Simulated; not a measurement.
## Non-collinear states of ScCo (Pm-3m)

```xyz
4
Lattice="3.1450 0.0000 0.0000 0.0000 3.1450 0.0000 0.0000 0.0000 6.2900" Properties=species:S:1:pos:R:3 pbc="T T T"
Sc    1.5725    1.5725    1.5725
Sc    1.5725    1.5725    4.7175
Co    0.0000    0.0000    0.0000
Co    0.0000    0.0000    3.1450
```

Geometry: a structure as deposited in COD, repeated to hold the magnetic orders; nothing is relaxed.

Settings: PBE, 8×8×4 k mesh, Fermi–Dirac smearing of 0.05 eV. PAW means the program on its default frozen-core files. Site moments are integrated in spheres about the atoms. Start moments (μB): Co3 0.5, Co4 0.5.

The runs use spinors without spin–orbit coupling. In the held states a penalty keeps the direction of every atom that starts with a moment, the untilted ones along z, with sizes free, and the energy is taken at the target. Energies count from the run that starts parallel.

```csv
state,ΔF PAW (meV/atom),"largest moment, PAW (μB)","size of M, PAW (μB/cell)",directions kept
parallel moments on spinors,0.0,0.47,0.45,yes
Co4 tilted by 45° from z and held,0.0,0.48,0.42,yes
Co4 tilted by 90° from z and held,?,0.50,0.34,yes
Co4 tilted by 135° from z and held,-1.2,0.55,0.19,yes
start Co3↑ Co4↓ on spinors,-1.9,?,0.00,yes
```

**Question.** Give the missing entry: row "Co4 tilted by 90° from z and held", column "ΔF PAW (meV/atom)".

**Answer.** -0.3.

**Question.** Fill in "largest moment, PAW (μB)" for the row "start Co3↑ Co4↓ on spinors".

**Answer.** 0.58.

For the state «Co4 tilted by 90° from z and held», by PAW: Site moments (μB): Sc1 (-0.06, 0.00, -0.06); Sc2 (-0.06, 0.00, -0.06); Co3 (0.00, 0.00, 0.50); Co4 (0.50, 0.00, 0.00). Cell moment 0.34 μB.

Energy differences of a meV or two per atom are within the error of mesh and smearing.

The runs typed with the search for lower states off end where their start leads. These are results for the start and cell typed. The real compound can order otherwise, in a larger cell, or not at all, since semilocal functionals at zero temperature often overstate magnetism.

Run times: 5 timed runs behind this (inputs of 4 atoms) took 33 to 47 s of wall time each (median 35 s), on 2 threads of Arm Neoverse V2. Launch command: `dft run input.yaml --threads 2 --pin off --max-ram 6144MiB --backend cpu --events-out ev --progress --plain --runs-dir out`. The hosts were shared with other jobs. The program was a development build.
